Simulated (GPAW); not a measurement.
Runs of GPAW 26.7.0 on AlCo. The structure is cubic, space group Pm-3m (No. 221). The conventional cell has a = 2.819 Å, b = 2.819 Å, c = 2.819 Å, α = 90.00°, β = 90.00°, γ = 90.00°. Co (site symmetry m-3m) has 8 Al at 2.44 Å as nearest neighbours. Al (site symmetry m-3m) has 8 Co at 2.44 Å as nearest neighbours. The cell is a database's computed one.

| task | level | potentials or basis | U | band path | band points | pressure (GPa) | moment (μB) | V0 of scaled cells (Å³/atom) | B0 (GPa) |
| --- | --- | --- | --- | --- | --- | --- | --- | --- | --- |
| band structure | PBEsol+U | PAW data sets generated in the run's folder for this functional, pw | Co d U = 3 eV | GXMGRX,MR | 100 | 0.9 | 0.24 | - | - |
| band structure | PBEsol+U | PAW data sets generated in the run's folder for this functional, pw | Co d U = 8 eV | GXMGRX,MR | 100 | 32.7 | 1.59 | - | - |
| band structure | PBEsol+U | PAW data sets generated in the run's folder for this functional, pw | Co d U = 6 eV | GXMGRX,MR | 100 | (b) | 1.41 | - | - |
| equation of state | PBEsol | PAW data sets generated in the run's folder for this functional, pw | - | - | - | - | - | 11.33 | 194 |
| band structure | PBEsol+U | PAW data sets generated in the run's folder for this functional, pw | Co d U = 4 eV | GXMGRX,MR | 100 | 5.9 | (c) | - | - |
| band structure | PBEsol+U | PAW data sets generated in the run's folder for this functional, pw | Co d U = 2 eV | GXMGRX,MR | 100 | 0.2 | 0.06 | - | - |
| equation of state | LDA | the program's PAW data sets (release 1.2.1) made for this functional, pw | - | - | - | - | - | 10.98 | 210 |
| equation of state | PBE | GPAW PAW data sets (gpaw-data 1.2.1), pw | - | - | - | - | - | 11.67 | (a) |

Alike in all rows: spin collinear, ferromagnetic start; cell as given; k mesh 9 × 9 × 9; cutoff (eV) 600; smearing fermi-dirac 0.05 eV.

Problem. Estimate the missing entries.

Solution. (a) 179; (b) 25.8; (c) 0.62.

Caveats: the U is typed as a test and isn't derived for this compound (some runs); the pressure on the cell as given is tens of GPa (some runs).

Not every run made on this cell is shown here.

Wall time of the runs with 2 atoms in the input: PBEsol+U band structure (5 runs), 41 to 51 s each; LDA equation of state, 1.7 min; PBEsol equation of state, 1.9 min; PBE equation of state, 2.3 min. They ran on one thread of Arm Neoverse V1 or Arm Neoverse V2. Each time covers all that its run computed. The hosts were shared with other jobs.
